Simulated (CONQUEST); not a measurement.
Ge:

```xyz
4
Lattice="4.0007 0.0000 0.0000 0.0000 4.0007 0.0000 0.0000 0.0000 5.6578" Properties=species:S:1:pos:R:3 pbc="T T T"
Ge    0.0000    2.0003    1.4145
Ge    2.0003    0.0000    4.2434
Ge    0.0000    0.0000    2.8289
Ge    2.0003    2.0003    0.0000
```

| Quantity | Value |
| --- | --- |
| Program | CONQUEST 1.3 |
| Task | single point |
| Functional | PBE |
| Potentials or basis | PseudoDojo NC PBE, DZP, grid cutoff 120 Ha |
| k mesh | 7 × 7 × 5 |
| Occupations | fermi-dirac, width 0.05 eV |
| Spin | no spin polarisation |

On this cell: pressure 4.2 GPa; largest force zero by symmetry; band gap on the k mesh none (metal or under the smearing width).

The same run follows on a disturbed copy (atoms moved at random, drawn with an rms of 0.05 Å):

```
Ge
1.0
     4.00068    0.00000    0.00000
     0.00000    4.00068    0.00000
     0.00000    0.00000    5.65782
Ge
4
Direct
  0.00045 0.51385 0.24711
  0.50045 0.01385 0.74711
  0.00157 0.00202 0.49142
  0.50157 0.50203 0.99142
```

Q: What does the disturbed cell give?

A: The energy (extrapolated to zero smearing) moves by +9.8 meV/atom; pressure 4.3 GPa; largest force 0.717 eV/Å; band gap on the k mesh none (metal or under the smearing width).

Forces in eV/Å, atoms in the order of the input:
```
Ge   0.046 -0.596 -0.395
Ge   0.046 -0.596 -0.395
Ge  -0.040  0.593  0.395
Ge  -0.040  0.593  0.395
```

Caveats: the box holds several primitive cells, so bands are folded and the points are those of the box's own zone; the basis of atomic orbitals isn't converged, which shifts pressures, moduli and gaps; the run breaks the cell's symmetry a little (some runs).

Timing: two timed runs behind this (PBE single point) took 39 s of wall time each, on one thread of AMD EPYC 9R45 (Zen 5). Launch command: `Conquest`. The hosts were shared, so the times are rough.
